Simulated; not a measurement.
**Ag₃Sb: one input, then a changed one**

Structure from Materials Project entry mp-2273 (possibly hypothetical), not relaxed further.

First run: DFT, LDA, PAW with the program's default frozen-core files, scalar-relativistic.

Command: `dft run input.yaml --threads 1 --pin off --max-ram 4096MiB --backend cpu --events-out ev --progress --plain --runs-dir out` The run took 2.1 min on 1 thread of Arm Neoverse V1, on a shared host, peak memory 0.65 GiB.

```yaml
crystal:
  lattice:
    - [3.259365, 0.0, 0.0]
    - [0.0, 4.813736, 0.0]
    - [0.0, 0.0, 5.167705]
  atoms:
    - { symbol: Ag, position: [0.5, 0.5, 0.830887] }
    - { symbol: Ag, position: [0.0, 0.5, 0.349095] }
    - { symbol: Ag, position: [0.5, 0.0, 0.497296] }
    - { symbol: Sb, position: [0.0, 0.0, 0.002722] }
kpoints:
  mp_grid: { grid: [13, 9, 8] }
  band_path:
    path:
      - [0.0, 0.0, 0.0]
      - [0.5, 0.0, 0.0]
      - [0.5, 0.5, 0.0]
      - [0.0, 0.5, 0.0]
      - [0.0, 0.0, 0.0]
      - [0.0, 0.0, 0.5]
      - [0.5, 0.0, 0.5]
      - [0.5, 0.5, 0.5]
      - [0.0, 0.5, 0.5]
    npoints: 14
scf:
  occupations: { method: fermi_dirac, width: 0.03 }
hamiltonian:
  xc: lda
  pseudopotentials: { kind: paw }
output:
  forces: true
  stress: true
  eigenvalues: true
  efg: { contact_densities: true }
  populations: true
  bader: true
  dos: { projected: true, de: 0.2, e_range: [-14, 8] }
  write_density: true
  write_potential: true
  elf: true
  volumetric_format: npy
```

Result: converged; pressure -8.83 GPa; largest force 0.139 eV/Å; no gap on the k mesh; 8 SCF iterations.

Spin–orbit coupling is left out, though it moves levels of the heavy atoms by tenths of an eV or more.

The input is then changed:

```diff
@@ -25,4 +25,5 @@
 scf:
   occupations: { method: fermi_dirac, width: 0.03 }
+  convergence: { dr2_threshold: 1.0e-09 }
 hamiltonian:
   xc: lda
@@ -34,9 +35,3 @@
   efg: { contact_densities: true }
   populations: true
-  bader: true
-  dos: { projected: true, de: 0.2, e_range: [-14, 8] }
-  write_density: true
-  write_potential: true
-  elf: true
-  volumetric_format: npy
```

(1) Predict the outcome of the changed run.

Results:

(1) It converged; energy at zero smearing 0.0 meV/atom from the first run; pressure -8.83 GPa; largest force 0.140 eV/Å; no gap on the k mesh; 10 SCF iterations.
